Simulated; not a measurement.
## Calculated electric field gradients for TiAl2O5

The cell is a Materials Project structure (computed, not necessarily an observed phase).

```cif
data_TiAl2O5
_symmetry_space_group_name_H-M 'P2_1'
_symmetry_Int_Tables_number 4
_cell_length_a 3.6599
_cell_length_b 9.6273
_cell_length_c 5.1020
_cell_angle_alpha 90.000
_cell_angle_beta 110.957
_cell_angle_gamma 90.000
loop_
_atom_site_label
_atom_site_type_symbol
_atom_site_symmetry_multiplicity
_atom_site_Wyckoff_symbol
_atom_site_fract_x
_atom_site_fract_y
_atom_site_fract_z
Ti Ti 2 a 0.1259 0.0621 0.2548
Al3 Al 2 a 0.1427 0.4314 0.2842
Al4 Al 2 a 0.1914 0.7546 0.3794
O7 O 2 a 0.0606 0.6124 0.1168
O8 O 2 a 0.0440 0.8805 0.0881
O9 O 2 a 0.2451 0.2545 0.4923
O10 O 2 a 0.3179 0.5791 0.6334
O11 O 2 a 0.3075 0.9253 0.6156
```

One atom of each set is listed.

Method: Kohn–Sham DFT, PBE, plane waves and PAW, scalar-relativistic, 420 eV cutoff, Γ-centred 6×2×4 k-points, Fermi–Dirac smearing 0.02 eV.

V_zz is the principal component of the electric field gradient with the largest magnitude, η = (V_xx − V_yy)/V_zz and C_Q = eQV_zz/h.

⁴⁹Ti: I = 7/2, Q = 247.0 mb; 27Al: I = 5/2, Q = 146.6 mb; ¹⁷O: I = 5/2, Q = -25.58 mb. Nuclear quadrupole moments: year-2017 set (Pyykkö).

```tsv
site	atoms	first shell	V_zz (10²¹ V/m²)	η	C_Q (MHz)
Ti	2	6 O at 1.84–2.17 Å	3.93	0.36	23.4
Al3	2	6 O at 1.84–2.19 Å	1.29	0.65	4.58
Al4	2	6 O at 1.84–2.08 Å	-0.56	0.63	-1.99
O7	2	1 Ti at 1.84 Å, 2 Al at 1.85–1.92 Å	2.58	0.44	-1.60
O8	2	2 Al at 1.84 Å, 1 Ti at 1.92 Å	1.73	0.90	-1.07
O9	2	3 Al at 1.93–1.97 Å, 1 Ti at 2.17 Å	-1.21	0.35	0.751
O10	2	2 Ti at 1.91 Å, 2 Al at 2.08–2.19 Å	-2.84	0.46	1.76
O11	2	3 Al at 1.89–1.99 Å, 1 Ti at 2.17 Å	2.23	0.63	-1.38
```

The run behind this (16 atoms in its input) needed 52 s (wall time) on one thread of Arm Neoverse V1. Command: `dft run input.yaml --threads 1 --pin off --max-ram 2560MiB --backend cpu --events-out ev --progress --plain --runs-dir out`. The host was shared with other jobs. The program was a development build.
